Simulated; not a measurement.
Crystal: LaSe.

```
CELL_PARAMETERS angstrom
0.00000 3.03000 3.03000
3.03000 0.00000 3.03000
3.03000 3.03000 0.00000
ATOMIC_POSITIONS crystal
La 0.00000 0.00000 0.00000
Se 0.50000 0.50000 0.50000
```

- Program: an electronic-structure code
- Task: relaxation of cell and atoms
- Functional: PBE
- Potentials or basis: all-electron LAPW, scalar-relativistic
- Basis error allowed: 0.001 eV/atom
- k mesh: 8 × 8 × 8
- Occupations: fermi-dirac, width 0.05 eV
- Spin: no spin polarisation

At the start: volume 27.82 Å³/atom.

Q: How do energy, volume and symmetry change on relaxing?

A: Over 5 steps the energy falls by 3.5 meV/atom and the volume is 28.48 Å³/atom (+2.4 %); space group Fm-3m (No. 225, to 0.05 Å).

Step by step:
| step | energy change (eV) | largest force (eV/Å) | volume (Å³) |
| --- | --- | --- | --- |
| 1 | 0.0000 | 0.0000 | 55.64 |
| 2 | -0.0001 | 0.0000 | 58.36 |
| 3 | -0.0070 | 0.0000 | 57.03 |
| 4 | -0.0070 | 0.0000 | 56.97 |
| 5 | -0.0070 | 0.0000 | 56.97 |

Final structure:
```
La Se
1.0
     0.00000    3.05401    3.05401
     3.05401    0.00000    3.05401
     3.05401    3.05401    0.00000
La Se
1 1
Direct
  0.00000 0.00000 0.00000
  0.50000 0.50000 0.50000
```

Timing: the PBE cell relaxation behind this (2 atoms in its input) took 11 s (wall time) on 2 threads of Arm Neoverse V2, with a peak memory of 0.31 GiB. The command was `dft run input.yaml --threads 2 --pin off --max-ram 6144MiB --backend cpu --events-out ev --progress --plain --runs-dir out`. The host was shared, so the time is rough. The program was a development build.
